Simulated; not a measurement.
**Debugging a calculation of Co₃Si**

Intended: Co₃Si, PBE, plane waves and PAW. The input:

```yaml
crystal:
  lattice:
    - [4.976470242, 0.0, 0.0]
    - [-2.488235121, 4.3097496507, 0.0]
    - [0.0, 0.0, 3.972794]
  atoms:
    - { symbol: Co, position: [0.167472, 0.334944, 0.75], spin: 1.12 }
    - { symbol: Co, position: [0.665056, 0.832528, 0.75], spin: 1.12 }
    - { symbol: Co, position: [0.167472, 0.832528, 0.75], spin: 1.12 }
    - { symbol: Co, position: [0.832528, 0.665056, 0.25], spin: 1.12 }
    - { symbol: Co, position: [0.334944, 0.167472, 0.25], spin: 1.12 }
    - { symbol: Co, position: [0.832528, 0.167472, 0.25], spin: 1.12 }
    - { symbol: Si, position: [0.6666666667, 0.3333333333, 0.75] }
    - { symbol: Si, position: [0.3333333333, 0.6666666667, 0.25] }
basis:
  ecutwfc: 420
kpoints:
  mp_grid: { grid: [12, 12, 10] }
hamiltonian:
  xc: pbe96
scf:
  occupations: { method: gaussian, width: 0.1 }
output:
  forces: true
  stress: true
  eigenvalues: true
  populations: true
magnetization:
  spin_polarized: true
```

Command:

```bash
dft run input.yaml --threads 2 --pin off --max-ram 5120MiB --backend cpu --events-out ev --progress --plain --runs-dir out
```

The program printed:

```text
Error: YAML parse error: error: line 20 column 7: hamiltonian.xc: unknown variant `pbe96`, expected one of `lda`, `lda-pw`, `pw92`, `pbe`, `pbesol`, `rpbe`, `revpbe`, `blyp`, `pbe0`, `revpbe0`, `b3lyp`, `b3lyp5`, `hse06`, `wpbeh`, `hiss`, `lc_wpbe`, `cam_b3lyp`, `hf`, `r2scan`, `r2scanh`, `r2scan0`, `r2scan50`
  --> <input>:20:7
   |
18 |   mp_grid: { grid: [12, 12, 10] }
19 | hamiltonian:
20 |   xc: pbe96
   |       ^ hamiltonian.xc: unknown variant `pbe96`, expected one of `lda`, `lda-pw`, `pw92`, `pbe`, `pbesol`, `rpbe`, `revpbe`, `blyp`, `pbe0`, `revpbe0`, `b3lyp`, `b3lyp5`, `hse06`, `wpbeh`, `hiss`, `lc_wpbe`, `cam_b3lyp`, `hf`, `r2scan`, `r2scanh`, `r2scan0`, `r2scan50`
21 | scf:
22 |   occupations: { method: gaussian, width: 0.1 }
   |
```

Problem. What is wrong, and how is it cured?

Solution. The fault is a functional's name that the program doesn't know. The name isn't in the program's list. The cure is a listed name.

The change to the input (which also takes the starting moments of the reference run):

```diff
 crystal:
   atoms:
-    - { symbol: Co, position: [0.167472, 0.334944, 0.75], spin: 1.12 }
-    - { symbol: Co, position: [0.665056, 0.832528, 0.75], spin: 1.12 }
-    - { symbol: Co, position: [0.167472, 0.832528, 0.75], spin: 1.12 }
-    - { symbol: Co, position: [0.832528, 0.665056, 0.25], spin: 1.12 }
-    - { symbol: Co, position: [0.334944, 0.167472, 0.25], spin: 1.12 }
-    - { symbol: Co, position: [0.832528, 0.167472, 0.25], spin: 1.12 }
+    - { symbol: Co, position: [0.167472, 0.334944, 0.75], spin: 1.14 }
+    - { symbol: Co, position: [0.665056, 0.832528, 0.75], spin: 1.14 }
+    - { symbol: Co, position: [0.167472, 0.832528, 0.75], spin: 1.14 }
+    - { symbol: Co, position: [0.832528, 0.665056, 0.25], spin: 1.14 }
+    - { symbol: Co, position: [0.334944, 0.167472, 0.25], spin: 1.14 }
+    - { symbol: Co, position: [0.832528, 0.167472, 0.25], spin: 1.14 }
 hamiltonian:
-  xc: pbe96
+  xc: pbe
```

Result of the mended run: a pressure of 0.83 GPa, no gap.

The mended run took 3.2 min on 2 threads of AMD EPYC (Zen 3), with other jobs on the host, peak memory 1.2 GiB.